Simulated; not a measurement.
The system is BeCo.

```
CELL_PARAMETERS angstrom
2.60600 0.00000 0.00000
0.00000 2.60600 0.00000
0.00000 0.00000 2.60600
ATOMIC_POSITIONS crystal
Co 0.50000 0.50000 0.50000
Be 0.00000 0.00000 0.00000
```

Base run:

```yaml
Program: an electronic-structure code
Functional: PBE
Potentials_or_basis: built-in PAW
Cutoff: "420 eV (not typed: the program's choice for these potentials)"
k_mesh: 9 × 9 × 9
Occupations: fermi-dirac, width 0.05 eV
Spin: collinear spin, ferromagnetic start
Starting_moments: "[4.0, 0.0] μB"
Fixed_moment: 4 μB
```

Its results: pressure 64.3 GPa; site moments Co +2.90; Be +0.43 μB.

Task: The run is repeated on the same cell with these changes: fixed moment from 4 μB to 1.5 μB; moments at the start from [4.0, 0.0] to [1.5, 0.0]. What comes out?

Result: Pressure 7.2 GPa; site moments Co +1.45; Be -0.01 μB.

Caveats: the total moment is fixed, so each spin has its own Fermi level; the thresholds are loose for stress; the pressure on the cell as given is tens of GPa (some runs).

Of two timed runs behind this (PBE single point; inputs of 2 atoms), the shorter took 0.83 s of wall time and the longer 0.95 s, on 2 threads of Intel Xeon 6975P-C (Granite Rapids). The hosts were shared, and the program was a development build.
